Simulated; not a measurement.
Molecular dynamics on a 2×2×1 supercell (16 atoms) of Ag3Sb (Pmm2), relaxed with r2SCAN. Forces come from PBE in a PAW code: Langevin thermostat and barostat (NPT), 200 K, steps of 1 fs. Classical nuclei, no spin polarisation; a few dozen steps show the first response, not equilibrium.

```yaml
crystal:
  lattice:
    - [6.6028091407, 0.0, 0.0]
    - [0.0, 9.2876002679, 0.0]
    - [0.0, 0.0, 5.1653165595]
  atoms:
    - { symbol: Ag, position: [0.25, 0.0, 0.4937044974] }
    - { symbol: Ag, position: [0.0, 0.25, 0.3559936319] }
    - { symbol: Ag, position: [0.25, 0.25, 0.8269585481] }
    - { symbol: Sb, position: [0.0, 0.0, 0.0033433225] }
    - { symbol: Ag, position: [0.25, 0.5, 0.4937044974] }
    - { symbol: Ag, position: [0.0, 0.75, 0.3559936319] }
    - { symbol: Ag, position: [0.25, 0.75, 0.8269585481] }
    - { symbol: Sb, position: [0.0, 0.5, 0.0033433225] }
    - { symbol: Ag, position: [0.75, 0.0, 0.4937044974] }
    - { symbol: Ag, position: [0.5, 0.25, 0.3559936319] }
    - { symbol: Ag, position: [0.75, 0.25, 0.8269585481] }
    - { symbol: Sb, position: [0.5, 0.0, 0.0033433225] }
    - { symbol: Ag, position: [0.75, 0.5, 0.4937044974] }
    - { symbol: Ag, position: [0.5, 0.75, 0.3559936319] }
    - { symbol: Ag, position: [0.75, 0.75, 0.8269585481] }
    - { symbol: Sb, position: [0.5, 0.5, 0.0033433225] }
kpoints:
  mp_grid: { grid: [2, 2, 4] }
hamiltonian:
  xc: pbe
scf:
  occupations: { method: fermi_dirac, width: 0.02 }
md:
  ensemble: npt_langevin
  temperature: 200
  timestep: 1.0
  n_steps: 20
  initial_velocities: maxwell_boltzmann
  seed: 1601
```

Run as `dft run input.yaml --threads 4 --pin off --max-ram 3686MiB --backend cpu --events-out ev --progress --plain --runs-dir out`. Wall time 3.5 min on 4 threads of Arm Neoverse V2 (shared host), load about 0.4 per core; peak host memory 1.8 GiB.

```tsv
step	t (fs)	T (K)	free energy F from step 0 (meV/atom)	kinetic energy (meV/atom)	pressure (GPa)	volume (Å³/atom)	largest force (eV/Å)
0	0	188	0.0	24.2	2.46	19.80	0.17
1	1	194	0.0	25.0	2.45	19.80	0.18
2	2	193	-0.1	24.9	2.40	19.81	0.19
3	3	197	-0.2	25.5	2.34	19.83	0.19
4	4	181	-0.4	23.4	2.25	19.85	0.20
5	5	194	-0.6	25.1	2.17	19.87	0.20
6	6	186	-0.9	24.0	2.03	19.90	0.21
7	7	180	-1.3	23.2	1.86	19.94	0.22
8	8	182	-1.6	23.6	1.67	19.99	0.22
9	9	181	-2.0	23.4	1.48	20.04	0.22
10	10	187	-2.3	24.2	1.27	20.10	0.23
11	11	176	-2.5	22.7	1.03	20.16	0.23
12	12	177	-2.7	22.8	0.80	20.23	0.23
13	13	168	-2.8	21.7	0.55	20.29	0.23
14	14	166	-2.7	21.5	0.31	20.36	0.23
15	15	176	-2.6	22.8	0.10	20.42	0.23
16	16	173	-2.4	22.3	-0.11	20.49	0.24
17	17	162	-2.1	20.9	-0.30	20.55	0.25
18	18	159	-1.7	20.5	-0.49	20.60	0.25
19	19	161	-1.3	20.8	-0.67	20.66	0.26
20	20	152	-0.8	19.7	-0.84	20.72	0.27
```

The temperature goes from 188 K to 152 K in 20 fs. The thermostat hasn't had time to restore it.

Positions (Å) and forces (eV/Å) at step 20:
```
cell (Å): 6.704 0.000 0.000; 0.000 9.430 0.000; 0.000 0.000 5.244
Ag   1.673   0.008   2.591     0.053  -0.030  -0.004
Ag  -0.013   2.321   1.857    -0.031   0.173  -0.033
Ag   1.678   2.339   4.295    -0.019   0.032   0.225
Sb   0.018  -0.047   0.062    -0.012   0.157  -0.218
Ag   1.705   4.696   2.611    -0.080   0.038  -0.038
Ag  -0.009   7.070   1.898    -0.038  -0.095  -0.070
Ag   1.646   7.108   4.368     0.052  -0.131   0.121
Sb   0.010   4.710   0.022     0.061  -0.030  -0.026
Ag   5.027   0.010   2.556    -0.054  -0.071   0.196
Ag   3.367   2.367   1.860     0.038  -0.013  -0.056
Ag   5.044   2.356   4.361    -0.005  -0.003   0.051
Sb   3.346   0.001   0.018     0.004   0.016  -0.158
Ag   4.986   4.736   2.597     0.097  -0.120  -0.005
Ag   3.372   7.063   1.847    -0.008   0.102   0.010
Ag   5.015   7.042   4.311     0.002   0.159   0.106
Sb   3.327   4.756   0.025    -0.061  -0.182  -0.101
```
